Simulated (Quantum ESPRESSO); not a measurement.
# CdS (Hawleyite) (F-43m) in Quantum ESPRESSO: a series of runs, part 3 of 3

Quantum ESPRESSO 7.5.

### Step 5. Phonons, LDA

The input, pw.in:

```
&CONTROL
  calculation = 'scf'
  prefix = 'pwscf'
  outdir = './tmp'
  pseudo_dir = './pseudo'
  tprnfor = .true.
  tstress = .true.
  disk_io = 'low'
/
&SYSTEM
  ibrav = 0
  nat = 2
  ntyp = 2
  ecutwfc = 36
  ecutrho = 216
  nbnd = 15
  occupations = 'smearing'
  smearing = 'fd'
  degauss = 0.00367493
/
&ELECTRONS
  conv_thr = 4d-10
  electron_maxstep = 120
  mixing_beta = 0.5
/
ATOMIC_SPECIES
Cd   112.4140 Cd.LDA_PW-JTH.UPF
S     32.0600 S.LDA_PW-JTH.UPF
CELL_PARAMETERS angstrom
   0.0000000000    2.9165000000    2.9165000000
   2.9165000000    0.0000000000    2.9165000000
   2.9165000000    2.9165000000    0.0000000000
ATOMIC_POSITIONS crystal
Cd     0.0000000000    0.0000000000    0.0000000000
S      0.7500000000    0.7500000000    0.7500000000
K_POINTS automatic
6 6 6 1 1 1
```

The input, relax.in:

```
&CONTROL
  calculation = 'vc-relax'
  prefix = 'pwscf'
  outdir = './tmp'
  pseudo_dir = './pseudo'
  tprnfor = .true.
  tstress = .true.
  disk_io = 'low'
  nstep = 40
  forc_conv_thr = 0.0001
  etot_conv_thr = 1d-06
/
&SYSTEM
  ibrav = 0
  nat = 2
  ntyp = 2
  ecutwfc = 36
  ecutrho = 216
  nbnd = 15
  occupations = 'smearing'
  smearing = 'fd'
  degauss = 0.00367493
/
&ELECTRONS
  conv_thr = 4d-10
  electron_maxstep = 120
  mixing_beta = 0.5
/
&IONS
  ion_dynamics = 'bfgs'
/
&CELL
  cell_dynamics = 'bfgs'
  press = 0
  press_conv_thr = 0.2
/
ATOMIC_SPECIES
Cd   112.4140 Cd.LDA_PW-JTH.UPF
S     32.0600 S.LDA_PW-JTH.UPF
CELL_PARAMETERS angstrom
   0.0000000000    2.9165000000    2.9165000000
   2.9165000000    0.0000000000    2.9165000000
   2.9165000000    2.9165000000    0.0000000000
ATOMIC_POSITIONS crystal
Cd     0.0000000000    0.0000000000    0.0000000000
S      0.7500000000    0.7500000000    0.7500000000
K_POINTS automatic
6 6 6 1 1 1
```

The input, scf2.in:

```
&CONTROL
  calculation = 'scf'
  prefix = 'pwscf'
  outdir = './tmp'
  pseudo_dir = './pseudo'
  tprnfor = .true.
  tstress = .true.
  disk_io = 'low'
/
&SYSTEM
  ibrav = 0
  nat = 2
  ntyp = 2
  ecutwfc = 36
  ecutrho = 216
  nbnd = 15
  occupations = 'fixed'
/
&ELECTRONS
  conv_thr = 1d-13
  electron_maxstep = 120
  mixing_beta = 0.5
  startingpot = 'file'
  startingwfc = 'file'
/
ATOMIC_SPECIES
Cd   112.4140 Cd.LDA_PW-JTH.UPF
S     32.0600 S.LDA_PW-JTH.UPF
CELL_PARAMETERS angstrom
   0.0000000000    2.8749449212    2.8749449212
   2.8749449212    0.0000000000    2.8749449212
   2.8749449212    2.8749449212    0.0000000000
ATOMIC_POSITIONS crystal
Cd     0.0000000000    0.0000000000    0.0000000000
S      0.7500000000    0.7500000000    0.7500000000
K_POINTS automatic
6 6 6 1 1 1
```

The input, ph.in:

```
phonons of CdS
&INPUTPH
  prefix = 'pwscf'
  outdir = './tmp'
  tr2_ph = 1d-16
  fildyn = 'dyn'
  niter_ph = 60
  alpha_mix(1) = 0.7
  epsil = .true.
/
0.0000000000 0.0000000000 0.0000000000
```

The input, dynmat.in:

```
&INPUT
  fildyn = 'dyn'
  asr = 'crystal'
  lperm = .true.
  filout = 'dynmat.disp'
  fileig = 'dynmat.eig'
/
```

The input, dynmat_lo.in:

```
&INPUT
  fildyn = 'dyn'
  asr = 'crystal'
  filout = 'dynmat_lo.disp'
  fileig = 'dynmat_lo.eig'
  q(1) = 0
  q(2) = 0
  q(3) = 1
/
```

Potentials or basis: JTH 2.0 LDA.

Run with:

```bash
$ OMP_NUM_THREADS=1 pw.x -in pw.in > pw.out
$ OMP_NUM_THREADS=1 pw.x -in relax.in > relax.out
$ OMP_NUM_THREADS=1 pw.x -in scf2.in > scf2.out
$ OMP_NUM_THREADS=1 ph.x -in ph.in > ph.out
$ OMP_NUM_THREADS=1 dynmat.x -in dynmat.in > dynmat.out
$ OMP_NUM_THREADS=1 dynmat.x -in dynmat_lo.in > dynmat_lo.out
```

pw.out:

```text
This program is part of the open-source Quantum ESPRESSO suite
     for quantum simulation of materials; please cite
         "P. Giannozzi et al., J. Phys.:Condens. Matter 21 395502 (2009);
         "P. Giannozzi et al., J. Phys.:Condens. Matter 29 465901 (2017);
         "P. Giannozzi et al., J. Chem. Phys. 152 154105 (2020);
     in publications or presentations arising from this work. More details at

     file Cd.LDA_PW-JTH.UPF: wavefunction(s)  0S 5P 0P 4D 0D renormalized
     file S.LDA_PW-JTH.UPF: wavefunction(s)  3S 0S 3P 0P renormalized
     Message from routine setup:
     using ibrav=0 with symmetry is DISCOURAGED, use correct ibrav instead

     G-vector sticks info
     --------------------
     sticks:   dense  smooth     PW     G-vecs:    dense   smooth      PW
     Sum         913     595    199                18053     9841    1807

     Using Slab Decomposition

     bravais-lattice index     =            0
     lattice parameter (alat)  =       7.7943  a.u.
     unit-cell volume          =     334.8209 (a.u.)^3
     number of atoms/cell      =            2
     number of atomic types    =            2
     number of electrons       =        18.00
     number of Kohn-Sham states=           15
     kinetic-energy cutoff     =      36.0000  Ry
     charge density cutoff     =     216.0000  Ry
     scf convergence threshold =      4.0E-10
     mixing beta               =       0.5000
     number of iterations used =            8  plain     mixing
     Exchange-correlation= SLA PW NOGX NOGC
                           (   1   4   0   0   0   0   0)

     celldm(1)=   7.794277  celldm(2)=   0.000000  celldm(3)=   0.000000
     celldm(4)=   0.000000  celldm(5)=   0.000000  celldm(6)=   0.000000

     crystal axes: (cart. coord. in units of alat)
               a(1) = (   0.000000   0.707107   0.707107 )
               a(2) = (   0.707107   0.000000   0.707107 )
               a(3) = (   0.707107   0.707107   0.000000 )

     reciprocal axes: (cart. coord. in units 2 pi/alat)
               b(1) = ( -0.707107  0.707107  0.707107 )
               b(2) = (  0.707107 -0.707107  0.707107 )
               b(3) = (  0.707107  0.707107 -0.707107 )

     PseudoPot. # 1 for Cd read from file:
     Cd.LDA_PW-JTH.UPF
     Pseudo is Projector augmented-wave + core cor, Zval = 12.0
     Generated using ATOMPAW code
     Shape of augmentation charge: BESSEL
     Using radial grid of 1087 points,  6 beta functions with:
                l(1) =   0
                l(2) =   0
                l(3) =   1
                l(4) =   1
                l(5) =   2
                l(6) =   2
     Q(r) pseudized with 0 coefficients

     PseudoPot. # 2 for S  read from file:
     S.LDA_PW-JTH.UPF
     Pseudo is Projector augmented-wave + core cor, Zval =  6.0
     Generated using ATOMPAW code
     Shape of augmentation charge: SINC**2
     Using radial grid of  999 points,  4 beta functions with:
                l(1) =   0
                l(2) =   0
                l(3) =   1
                l(4) =   1
     Q(r) pseudized with 0 coefficients

     atomic species   valence    mass     pseudopotential
     Cd               12.00   112.41400     Cd( 1.00)
     S                 6.00    32.06000     S ( 1.00)

     24 Sym. Ops. (no inversion) found

   Cartesian axes

     site n.     atom                  positions (alat units)
         1        Cd     tau(   1) = (   0.0000000   0.0000000   0.0000000  )
         2        S      tau(   2) = (   1.0606602   1.0606602   1.0606602  )

     number of k points=    28  Fermi-Dirac smearing, width (Ry)=  0.0037
                       cart. coord. in units 2pi/alat
        k(    1) = (   0.0589256   0.0589256   0.0589256), wk =   0.0185185
        k(    2) = (   0.1767767   0.1767767  -0.0589256), wk =   0.0555556
        k(    3) = (   0.2946278   0.2946278  -0.1767767), wk =   0.0555556
        k(    4) = (  -0.2946278  -0.2946278   0.4124790), wk =   0.0555556
        k(    5) = (  -0.1767767  -0.1767767   0.2946278), wk =   0.0555556
        k(    6) = (  -0.0589256  -0.0589256   0.1767767), wk =   0.0555556
[... 20 lines left out ...]
        k(   27) = (   0.2946278   0.2946278   0.2946278), wk =   0.0185185
        k(   28) = (  -0.2946278  -0.2946278   0.8838835), wk =   0.0555556

     Dense  grid:    18053 G-vectors     FFT dimensions: (  40,  40,  40)

     Smooth grid:     9841 G-vectors     FFT dimensions: (  30,  30,  30)

     Check: negative core charge=   -0.000004

     Initial potential from superposition of free atoms

     starting charge      17.9998, renormalised to      18.0000

     negative rho (up, down):  4.783E-02 0.000E+00
     Starting wfcs are   26 randomized atomic wfcs

     Self-consistent Calculation

     iteration #  1     ecut=    36.00 Ry     beta= 0.50
     Davidson diagonalization with overlap
     ethr =  1.00E-02,  avg # of iterations =  6.2

     Threshold (ethr) on eigenvalues was too large:
     Diagonalizing with lowered threshold

     Davidson diagonalization with overlap
     ethr =  6.33E-04,  avg # of iterations =  2.1

     negative rho (up, down):  5.151E-02 0.000E+00

     total energy              =    -435.62150951 Ry
     estimated scf accuracy    <       0.11217449 Ry

     iteration #  2     ecut=    36.00 Ry     beta= 0.50
     Davidson diagonalization with overlap
     ethr =  6.23E-04,  avg # of iterations =  2.5

     negative rho (up, down):  5.182E-02 0.000E+00

     total energy              =    -435.65307224 Ry
     estimated scf accuracy    <       0.01138877 Ry

     iteration #  3     ecut=    36.00 Ry     beta= 0.50
     Davidson diagonalization with overlap
     ethr =  6.33E-05,  avg # of iterations =  5.0
[... 43 lines left out ...]
     iteration #  8     ecut=    36.00 Ry     beta= 0.50
     Davidson diagonalization with overlap
     c_bands:  1 eigenvalues not converged
     c_bands:  1 eigenvalues not converged
     c_bands:  4 eigenvalues not converged
     c_bands:  4 eigenvalues not converged
     ethr =  1.33E-11,  avg # of iterations = 23.9

     negative rho (up, down):  5.225E-02 0.000E+00

     total energy              =    -435.65548619 Ry
     estimated scf accuracy    <          1.3E-09 Ry

     iteration #  9     ecut=    36.00 Ry     beta= 0.50
     Davidson diagonalization with overlap
     ethr =  7.38E-12,  avg # of iterations =  2.5

     negative rho (up, down):  5.225E-02 0.000E+00

     End of self-consistent calculation

          k = 0.0589 0.0589 0.0589 (  1242 PWs)   bands (ev):

    -6.6805  -2.0796  -2.0796  -2.0681  -1.6056  -1.6056   5.0448   5.6138
     5.6138   7.0577  11.8505  12.0995  12.0995  16.6521  16.6529

          k = 0.1768 0.1768-0.0589 (  1232 PWs)   bands (ev):

    -6.5411  -2.0385  -2.0213  -1.9394  -1.6180  -1.5907   3.6762   5.0497
     5.4608   8.1616  11.5028  12.4017  12.4944  15.6253  16.3638

          k = 0.2946 0.2946-0.1768 (  1221 PWs)   bands (ev):

    -6.3258  -1.9750  -1.9708  -1.6040  -1.5982  -1.4864   1.9191   4.6509
     5.0568   8.7065  12.1227  12.5027  12.6265  16.2877  16.6953

          k =-0.2946-0.2946 0.4125 (  1212 PWs)   bands (ev):

    -6.2511  -1.9641  -1.9532  -1.5868  -1.5649  -1.2191   1.2275   4.6428
     4.8111   8.7255  12.0505  12.6706  13.0391  16.5509  17.6557
[... 48 lines left out ...]
    -6.1571  -1.9050  -1.8421  -1.6537  -1.5845  -1.0438   1.6068   3.1526
     4.2239  10.0949  11.1902  12.8601  14.1767  15.3998  17.2222

          k = 0.1768-0.2946 0.4125 (  1220 PWs)   bands (ev):

    -6.2528  -1.9540  -1.9319  -1.6251  -1.5700  -1.2860   1.5553   4.2266
     4.7509   9.1945  11.6770  12.6132  13.1370  16.3223  17.5743

          k =-0.6482 0.0589 0.0589 (  1213 PWs)   bands (ev):

    -6.1307  -1.8781  -1.7507  -1.7458  -1.5227  -1.1652   1.6698   3.6363
     3.8127   9.1645   9.9590  14.3355  15.6723  15.9048  17.9808

          k =-0.5303 0.1768-0.0589 (  1217 PWs)   bands (ev):

    -6.1927  -1.8889  -1.8411  -1.7343  -1.5457  -1.2627   1.9343   3.6548
     4.0880   9.7814  10.4510  12.9186  14.6348  15.5157  18.3033

          k =-0.4125 0.0589 0.0589 (  1233 PWs)   bands (ev):

    -6.3288  -1.9217  -1.8874  -1.8332  -1.5654  -1.5498   2.7504   4.3432
     4.4072   9.3326  10.1738  13.2356  13.9504  14.6059  17.4835

          k = 0.1768 0.1768 0.1768 (  1227 PWs)   bands (ev):

    -6.4858  -2.0181  -2.0181  -1.8499  -1.6007  -1.6007   3.0876   5.2631
     5.2631   8.1980  11.7174  12.5179  12.5179  16.1365  16.1365

          k = 0.2946 0.2946 0.0589 (  1220 PWs)   bands (ev):

    -6.3472  -1.9678  -1.9600  -1.6832  -1.6211  -1.5100   2.4369   4.1259
     5.1181   9.2087  11.7386  12.1038  12.8410  15.5240  17.5467
[... 28 lines left out ...]
    -6.1407  -1.8965  -1.8013  -1.6997  -1.5578  -1.0417   1.6175   3.1387
     4.1235   9.6889  10.9246  13.6932  14.4165  15.1940  17.5647

          k = 0.2946 0.2946 0.2946 (  1215 PWs)   bands (ev):

    -6.2901  -1.9738  -1.9738  -1.5731  -1.5731  -1.3619   1.4417   4.9456
     4.9456   8.4204  12.5244  12.5244  12.6520  16.2747  17.3809

          k =-0.2946-0.2946 0.8839 (  1215 PWs)   bands (ev):

    -6.2193  -1.9449  -1.9162  -1.6101  -1.5784  -1.1617   1.3618   3.9679
     4.6912   9.3670  11.5558  13.0402  13.0741  16.6728  17.1658

     the Fermi energy is     6.3554 ev

!    total energy              =    -435.65548619 Ry
     total all-electron energy =      -435.655486 Ry
     estimated scf accuracy    <          1.7E-11 Ry
     smearing contrib. (-TS)   =      -0.00000000 Ry
     internal energy E=F+TS    =    -435.65548619 Ry

     The total energy is F=E-TS. E is the sum of the following terms:
     one-electron contribution =     -36.42850899 Ry
     hartree contribution      =      28.41099273 Ry
     xc contribution           =     -19.04046448 Ry
     ewald contribution        =     -85.34640034 Ry
     one-center paw contrib.   =    -323.25110510 Ry

     convergence has been achieved in   9 iterations

     negative rho (up, down):  5.225E-02 0.000E+00

     Forces acting on atoms (cartesian axes, Ry/au):

     atom    1 type  1   force =    -0.00000000    0.00000000   -0.00000000
     atom    2 type  2   force =    -0.00000000    0.00000000   -0.00000000

     Total force =     0.000000     Total SCF correction =     0.000000

     Computing stress (Cartesian axis) and pressure

     negative rho (up, down):  5.225E-02 0.000E+00
          total   stress  (Ry/bohr**3)                   (kbar)     P=      -27.65
  -0.00018796   0.00000000   0.00000000          -27.65        0.00        0.00
   0.00000000  -0.00018796  -0.00000000            0.00      -27.65       -0.00
   0.00000000  -0.00000000  -0.00018796            0.00       -0.00      -27.65

=------------------------------------------------------------------------------=
   JOB DONE.
=------------------------------------------------------------------------------=
```

Run time: 4.6 min. Hardware: 1 thread of Arm Neoverse V1, shared host; peak memory 0.11 GiB.

What came out:

```
Free energy                                             : -5927.4092 eV
Relaxed volume                                          : 23.76 Å³/atom
Relaxed cell                                            : a = 4.066 Å, b = 4.066 Å, c = 4.066 Å, α = 60.00°, β = 60.00°, γ = 60.00°
Space group after relaxing (to 0.05 Å)                  : F-43m (No. 216)
Pressure after relaxing                                 : -0.1 GPa
Electronic dielectric tensor (diagonal)                 : 6.58
Born charges (mean of the diagonal)                     : Cd +2.15; S -2.14 e
Highest phonon frequency at Γ, LO-TO splitting left out : 245 cm⁻¹
Static dielectric tensor (diagonal)                     : 9.76
```

Step by step:
```
step  energy change (eV)  largest force (eV/Å)  pressure (GPa)  volume (Å³)
   1              0.0000                0.0000           -2.77        49.62
   2             -0.0102                0.0000           -1.93        48.92
   3             -0.0182                0.0000           -0.53        47.89
   4             -0.0188                0.0000            0.03        47.51
   5             -0.0188                0.0000            0.00        47.52
```

Final structure:
```
Cd S
1.0
     0.00000    2.87494    2.87494
     2.87494    0.00000    2.87494
     2.87494    2.87494    0.00000
Cd S
1 1
Direct
  0.00000 0.00000 0.00000
  0.75000 0.75000 0.75000
```

Phonon frequencies in cm⁻¹ (negative: imaginary):
```csv
q point,frequencies
"(0.000, 0.000, 0.000)",3 3 3 245 245 245
```

Electronic dielectric tensor:
```
6.58 0.00 0.00
0.00 6.58 0.00
0.00 0.00 6.58
```

Born effective charge tensors (e):
atom 1, Cd
```
2.15 0.00 0.00
0.00 2.15 0.00
0.00 0.00 2.15
```
atom 2, S
```
-2.14  0.00  0.00
 0.00 -2.14  0.00
 0.00  0.00 -2.14
```

Optical modes at Γ, degenerate ones joined, polar ones without the macroscopic field:
```tsv
cm⁻¹	components	symmetry	active in	IR intensity, summed ((D/Å)²/amu)
245	3	T2	IR and Raman	12.75
```

Zone-centre frequencies without and with the macroscopic field along z (cm⁻¹):
```
                optical modes in rising order
       without                    245 245 245
with the field                    245 245 298
```

Static dielectric tensor, electrons and zone-centre modes:
```
9.76 0.00 0.00
0.00 9.76 0.00
0.00 0.00 9.76
```

Caveat: the cutoff is low for these files, which shifts pressure and relaxed volume; the shifted mesh misses Γ, where the gap is smaller or closed, so treating the crystal as an insulator may be wrong and the dielectric response too small.

### Step 6. Summary

```csv
task,level,potentials or basis,cell,k mesh,cutoff (eV),smearing,SCF threshold,share of exact exchange,q mesh for exact exchange,cutoff for exact exchange,form of the LDA correlation,mesh quality,pressure (GPa)
phonons,PBEsol,GBRV 1.5 PBEsol,relaxed,"6 × 6 × 6, shifted",612,fermi-dirac 0.05 eV,4e-10 Ry,-,-,-,-,not flagged,0.0
phonons,PBE,JTH 2.0 PBE,relaxed,"6 × 6 × 6, shifted",490,fermi-dirac 0.05 eV,4e-10 Ry,-,-,-,-,not flagged,0.0
single point,PBE0-EpsX,SG15 PBE 1.2,as given,4 × 4 × 4,952,fixed,1e-07 Ry,0.1612,2 × 2 × 2,1904.8 eV,-,coarse,-
phonons,LDA,JTH 2.0 LDA,relaxed,"6 × 6 × 6, shifted",490,fermi-dirac 0.05 eV,4e-10 Ry,-,-,-,PW92,not flagged,-0.1
```

Alike in all rows: no spin polarisation.

Caveats: some runs use coarse meshes; the shifted mesh misses Γ, where the gap is smaller or closed, so treating the crystal as an insulator may be wrong and the dielectric response too small (some runs); the cutoff is low for these files, which shifts pressure and relaxed volume (some runs); the potentials were made for another functional, which shifts forces and pressure (some runs); exact exchange is sampled on a thinner mesh than the levels, which widens gaps by tenths of an eV, so levels and gap aren't listed (some runs); this program's forces and stress for hybrids aren't reliable and aren't listed (some runs).

Absolute energies hang on the potentials; compare differences alone.
